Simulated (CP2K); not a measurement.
Crystal: HfTe2.

```
Hf Te
1.0
     3.99240    0.00000    0.00000
    -1.99620    3.45752    0.00000
     0.00000    0.00000    7.03236
Hf Te
1 2
Direct
  0.00000 0.00000 0.00000
  0.66667 0.33333 0.75270
  0.33333 0.66667 0.24730
```

The cell is a database's computed one.

Base run:

```yaml
Program: CP2K 2026.2
Functional: HLE16
Potentials_or_basis: POTENTIAL_UZH Hf GTH-PBE-q12, Te GTH-PBE-q6; TZVP-MOLOPT-PBE-GTH basis
Density_cutoff: 9184 eV
k_mesh: 8 × 8 × 4
Occupations: fermi-dirac, width 0.05 eV
Spin: no spin polarisation
```

Its results: band gap on the k mesh none (metal or under the smearing width); pressure -7.7 GPa; largest force 1.598 eV/Å.

After a change of settings the same cell gave: band gap on the k mesh none (metal or under the smearing width); pressure -0.7 GPa; largest force 0.126 eV/Å. Which change was it?
A. functional from HLE16 to M06-L
B. functional from HLE16 to rev-vdW-DF2
C. functional from HLE16 to AM05
D. functional from HLE16 to LDA

C.

Caveats: the potentials were made for another functional, which shifts forces and pressure; the basis of atomic orbitals isn't converged, which shifts pressures, moduli and gaps; the potentials were made for a functional far from this one (some runs); this functional lacks dispersion, which binds the layers, so the pressure and a relaxed spacing across them are unreliable (some runs).

Time and hardware: 7 timed runs behind this (inputs of 3 atoms) took 22 to 58 s of wall time each (median 25 s), on one thread of Arm Neoverse V2. Launch command: `OMP_NUM_THREADS=1 cp2k.psmp -i hfte2_charges.inp -o hfte2_charges.out`. The hosts were shared with other jobs.
